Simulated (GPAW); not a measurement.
Ta:

```
Ta
1.0
    -1.71384    1.66380    1.60595
     1.69320   -1.68230    1.60382
     1.68622    1.65469   -1.62445
Ta
1
Direct
  0.00000 0.00000 0.00000
```

The cell isn't the ideal one: cell sheared at random, sigma 0.03, atoms nudged by 0.01 Å.

```yaml
Program: GPAW 26.7.0
Task: relaxation of cell and atoms
Functional: PBE
Dispersion: D4
Potentials_or_basis: GPAW PAW data sets (gpaw-data 1.2.1)
Cutoff: 600 eV
Basis: pw
k_mesh: 7 × 7 × 7
Occupations: fermi-dirac, width 0.05 eV
Spin: no spin polarisation
```

At the start: pressure 1.6 GPa; volume 18.00 Å³/atom.

Task: Where does the relaxation end?

Result: Over 17 steps the energy falls by 20.4 meV/atom and the volume is 18.11 Å³/atom (+0.6 %); space group Im-3m (No. 229, to 0.05 Å).

Step by step:
| step | energy change (eV) | largest force (eV/Å) | pressure (GPa) | volume (Å³) |
| --- | --- | --- | --- | --- |
| 1 | 0.0000 | 0.0000 | 1.63 | 18.00 |
| 2 | -0.0061 | 0.0000 | 0.35 | 18.09 |
| 3 | -0.0140 | 0.0000 | -1.10 | 18.21 |
| 4 | -0.0188 | 0.0000 | -1.32 | 18.22 |
| 5 | -0.0168 | 0.0000 | 0.00 | 18.11 |
| 6 | -0.0172 | 0.0000 | 0.00 | 18.11 |
| 7 | -0.0179 | 0.0000 | -0.01 | 18.11 |
| 8 | -0.0188 | 0.0000 | -0.01 | 18.11 |
| 9 | -0.0196 | 0.0000 | -0.02 | 18.11 |
| 10 | -0.0202 | 0.0000 | -0.01 | 18.11 |
| 11 | -0.0204 | 0.0000 | 0.00 | 18.11 |
| 12 | -0.0204 | 0.0000 | 0.00 | 18.11 |
| 13 | -0.0204 | 0.0000 | 0.00 | 18.11 |
| 14 | -0.0204 | 0.0000 | 0.00 | 18.11 |
| 15 | -0.0204 | 0.0000 | 0.00 | 18.11 |
| 16 | -0.0204 | 0.0000 | 0.00 | 18.11 |
| 17 | -0.0204 | 0.0000 | 0.00 | 18.11 |

Final structure:
```
CELL_PARAMETERS angstrom
-1.65483 1.65461 1.65517
1.65398 -1.65546 1.65449
1.65373 1.65361 -1.65621
ATOMIC_POSITIONS crystal
Ta 0.00000 0.00000 0.00000
```

Caveat: the k mesh is coarse (spacing up to 0.39 Å⁻¹), so the values aren't converged; the real-space grid changes only in steps as the cell moves; pairwise dispersion overbinds metals, which lowers pressure and volume.

The PBE+D4 cell relaxation behind this needed 6.5 min (wall time) on one thread of Arm Neoverse V1. The host was shared with other jobs, which can slow a run.
